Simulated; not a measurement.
**Cu2O with nitrogen replacing O, one structure, two calculations**

Cell: a supercell of Cu2O (cuprite type, Pn-3m) built from a COD entry, with the ions relaxed around the defect (PBE).

```cif
data_Cu16NO7
_symmetry_space_group_name_H-M 'I-43m'
_symmetry_Int_Tables_number 217
_cell_length_a 8.5200
_cell_length_b 8.5200
_cell_length_c 8.5200
_cell_angle_alpha 90.000
_cell_angle_beta 90.000
_cell_angle_gamma 90.000
loop_
_atom_site_label
_atom_site_type_symbol
_atom_site_symmetry_multiplicity
_atom_site_Wyckoff_symbol
_atom_site_fract_x
_atom_site_fract_y
_atom_site_fract_z
Cu1 Cu 8 c 0.1225 0.1225 0.1225
Cu2 Cu 24 g 0.1255 0.1255 0.6247
N N 2 a 0.0000 0.0000 0.0000
O18 O 6 b 0.0000 0.0000 0.5000
O21 O 8 c 0.2489 0.2489 0.2489
```

One atom of each set is listed; the run and its k-mesh use a cell of 24 atoms with edges of 7.38, 7.38, 7.38 Å.

First run. Level of theory: DFT, PBE, plane waves and PAW, scalar-relativistic, 420 eV cutoff, Γ-centred 3×3×3 k-points, Fermi–Dirac smearing 0.01 eV, cell charge -1.

```
site  V_zz (10²¹ V/m²)     η
 Cu1             -6.97  0.00
 Cu2             -5.78  0.26
   N              0.00     –
 O18             -0.85  0.00
 O21             -1.24  0.00
```

Second run. The same atoms and settings, except that the functional is r2SCAN and the cutoff is 500 eV.

Q: Given the first result, estimate the second.

A: 

```json
{"site": "Cu1", "V_zz": "-9.31", "η": "0.00", "change of V_zz": "-2.34"}
{"site": "Cu2", "V_zz": "-8.33", "η": "0.19", "change of V_zz": "-2.55"}
{"site": "N", "V_zz": "0.00", "η": "–", "change of V_zz": "0.00"}
{"site": "O18", "V_zz": "-0.85", "η": "0.00", "change of V_zz": "0.00"}
{"site": "O21", "V_zz": "-1.25", "η": "0.00", "change of V_zz": "-0.01"}
```

The largest change of V_zz is on Cu2, from -5.78 to -8.33. In per cent, |V_zz| changes by +34 to +44 on Cu, 0 on O (all sites that start above 0.5).

The defect repeats with the cell of 24 atoms, so it feels its images: sites between two images don't show the values beside a lone defect, and zeros or small values of η there can come from the images' arrangement. Cu carries a gradient in the pure host already, so the values there aren't the defect's effect alone. The relaxation keeps the site symmetry -43m of the start, so the impurity can't leave its site; a start off the site could end lower. A uniform background compensates the cell's charge. Semilocal functionals underestimate gradients at Cu(I) with two or three neighbours, in Cu₂O by a fifth to nearly a half.
For the first run: With a gap of 0.5 eV on this mesh, small gradients can still move by 0.1 × 10²¹ V/m² or more as the k-mesh gets denser.
For the second run: With a gap of 0.7 eV on this mesh, small gradients can still move by 0.1 × 10²¹ V/m² or more as the k-mesh gets denser.

Time and hardware: of two timed runs behind this (inputs of 24 atoms), the shorter took 87 s of wall time and the longer 2 min, on one thread of Arm Neoverse V2. Launch command: `dft run input.yaml --threads 1 --pin off --max-ram 3072MiB --backend cpu --events-out ev --progress --plain --runs-dir out`. The machines were shared, so the times are rough. The program was a development build.
